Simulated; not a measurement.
The calculation used an electronic-structure code, DFT PBE, scalar-relativistic, plane waves, PAW, and for the lanthanide a 4f-in-core norm-conserving potential. Settings: cutoff 690 eV, Γ-centred meshes spaced at most about 0.3 Å⁻¹ (2π included), Gaussian smearing. No spin polarisation.

All energies are static (0 K, no zero-point motion).

Two relaxed structures of Tm2Te3:

A.

```yaml
crystal:
  lattice:
    - [2.16411, 1.24945, 11.01149]
    - [-2.16411, 1.24945, 11.01149]
    - [0.00000, -2.49890, 11.01149]
  atoms:
    - { symbol: Tm, position: [0.60638, 0.60638, 0.60638] }
    - { symbol: Tm, position: [0.39362, 0.39362, 0.39362] }
    - { symbol: Te, position: [0.22574, 0.22574, 0.22574] }
    - { symbol: Te, position: [0.77426, 0.77426, 0.77426] }
    - { symbol: Te, position: [0.00000, 0.00000, 0.00000] }
```

B.

```yaml
crystal:
  lattice:
    - [0.00000, 6.09452, 12.91521]
    - [4.32521, 0.00000, 12.91521]
    - [4.32521, 6.09452, 0.00000]
  atoms:
    - { symbol: Tm, position: [0.66736, 0.66736, 0.83264] }
    - { symbol: Tm, position: [0.83264, 0.83264, 0.66736] }
    - { symbol: Tm, position: [0.58264, 0.58264, 0.41736] }
    - { symbol: Tm, position: [0.41736, 0.41736, 0.58264] }
    - { symbol: Tm, position: [0.00055, 0.00055, 0.49945] }
    - { symbol: Tm, position: [0.49945, 0.49945, 0.00055] }
    - { symbol: Tm, position: [0.24945, 0.24945, 0.75055] }
    - { symbol: Tm, position: [0.75055, 0.75055, 0.24945] }
    - { symbol: Te, position: [0.49897, 0.00103, 0.00103] }
    - { symbol: Te, position: [0.00103, 0.49897, 0.49897] }
    - { symbol: Te, position: [0.75103, 0.24897, 0.24897] }
    - { symbol: Te, position: [0.24897, 0.75103, 0.75103] }
    - { symbol: Te, position: [0.83020, 0.33521, 0.66892] }
    - { symbol: Te, position: [0.66892, 0.16567, 0.83020] }
    - { symbol: Te, position: [0.16567, 0.66892, 0.33521] }
    - { symbol: Te, position: [0.33521, 0.83020, 0.16567] }
    - { symbol: Te, position: [0.41980, 0.91479, 0.58108] }
    - { symbol: Te, position: [0.58108, 0.08433, 0.41980] }
    - { symbol: Te, position: [0.08433, 0.58108, 0.91479] }
    - { symbol: Te, position: [0.91479, 0.41980, 0.08433] }
```

Question: Which is lower in energy, and by how much?

Answer: B is lower, by 63 meV/atom. A has the tetradymite type, space group R-3m (No. 166), 35.7 Å³/atom and a gap of 1.08 eV on its mesh; B has space group Fddd (No. 70), 34.0 Å³/atom and a gap of 0.62 eV. Counting Te atoms around Tm (those within 1.25 times the shortest such distance or 1.15 times the sum of covalent radii, 1.27 where that leaves under three), A and B both have Tm 6. Origin: A, invented; B, reached from a Materials Project cell (its symmetry changed).

Weakly bound directions are ill-defined at this level, which has no dispersion term (R-3m), and this can change margins and order among such cells. Spin–orbit coupling, which can matter for Te, is left out. Kohn–Sham gaps at this level usually fall short of measured ones. The missing spin–orbit coupling can work the other way here. Cells relaxed within their symmetry can be saddle points.

The lanthanide is trivalent by construction, without f bands, f moments or other valences.
